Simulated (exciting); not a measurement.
Write the native input for exciting sodium that does the following.

```
Task                                     : band structure
Functional                               : LDA
Potentials or basis                      : all-electron LAPW+lo, shipped species files, valence relativity iora*
rgkmax                                   : 9.5
k mesh                                   : 7 × 7 × 7
Occupations                              : fermi-dirac, width 0.05 eV
Spin                                     : no spin polarisation
outputlevel                              : high
gmaxvr (cutoff of density and potential) : 14 1/bohr
lmaxapw (and lmaxmat)                    : 10
lmaxvr                                   : 8
nempty                                   : 16
Valence relativity                       : iora*
epsengy                                  : 1e-05 Ha
epspot                                   : 1e-05 Ha
maxscl                                   : 60
Muffin-tin radii                         : La 2.3, Sb 2.3 bohr
```

LaSb:

```
La Sb
1.0
     0.00000    3.24500    3.24500
     3.24500    0.00000    3.24500
     3.24500    3.24500    0.00000
La Sb
1 1
Direct
  0.00000 0.00000 0.00000
  0.50000 0.50000 0.50000
```

One way to write it, as run:

input.xml

```xml
<input>
  <title>LaSb</title>
  <structure speciespath="./" tshift="false">
    <crystal scale="1">
      <basevect>0.000000000000 6.132161274411 6.132161274411</basevect>
      <basevect>6.132161274411 0.000000000000 6.132161274411</basevect>
      <basevect>6.132161274411 6.132161274411 0.000000000000</basevect>
    </crystal>
    <species speciesfile="La.xml" rmt="2.3">
      <atom coord="0.000000000000 0.000000000000 0.000000000000"/>
    </species>
    <species speciesfile="Sb.xml" rmt="2.3">
      <atom coord="0.500000000000 0.500000000000 0.500000000000"/>
    </species>
  </structure>
  <groundstate do="fromscratch" ngridk="7 7 7" rgkmax="9.5" gmaxvr="14" lmaxapw="10" lmaxmat="10" lmaxvr="8" xctype="LDA_PW" stype="Fermi Dirac" swidth="0.00183747" nempty="16" ValenceRelativity="iora*" epsengy="1e-05" epspot="1e-05" maxscl="60" outputlevel="high"/>
  <properties>
    <bandstructure>
      <plot1d>
        <path steps="80">
          <point coord="0 0 0" label="G"/>
          <point coord="0.5 0 0.5" label="X"/>
          <point coord="0.5 0.25 0.75" label="W"/>
          <point coord="0.375 0.375 0.75" label="K"/>
          <point coord="0 0 0" label="G"/>
          <point coord="0.5 0.5 0.5" label="L"/>
          <point coord="0.625 0.25 0.625" label="U"/>
          <point coord="0.5 0.25 0.75" label="W"/>
          <point coord="0.5 0.5 0.5" label="L"/>
          <point coord="0.375 0.375 0.75" label="K" breakafter="true"/>
          <point coord="0.625 0.25 0.625" label="U"/>
          <point coord="0.5 0 0.5" label="X"/>
        </path>
      </plot1d>
    </bandstructure>
    <dos nwdos="300" winddos="-0.6 0.5" inttype="tetra" ngrdos="100" nsmdos="1"/>
  </properties>
</input>
```

Potentials or basis: all-electron LAPW+lo, shipped species files, valence relativity iora*.

Launch:

```console
$ OMP_NUM_THREADS=1 exciting_smp
```

Results of the run:

```json
{"Band gap on the k mesh": "none (metal or under the smearing width)", "All electrons inside the program's atomic spheres": "La 53.24; Sb 48.29 (radii La 2.3, Sb 2.3 bohr)"}
```

Caveat: the log's total energy holds no entropy term; the free energy is that total less TS from the occupations; the tetrahedron DOS on this energy grid can lose part of the weight of narrow d or f bands; spin-orbit coupling is left out, which moves the levels of the heavy elements.

Wall time 2.5 min on 1 thread of Arm Neoverse V2, with other jobs on the host, peak memory 0.16 GiB.
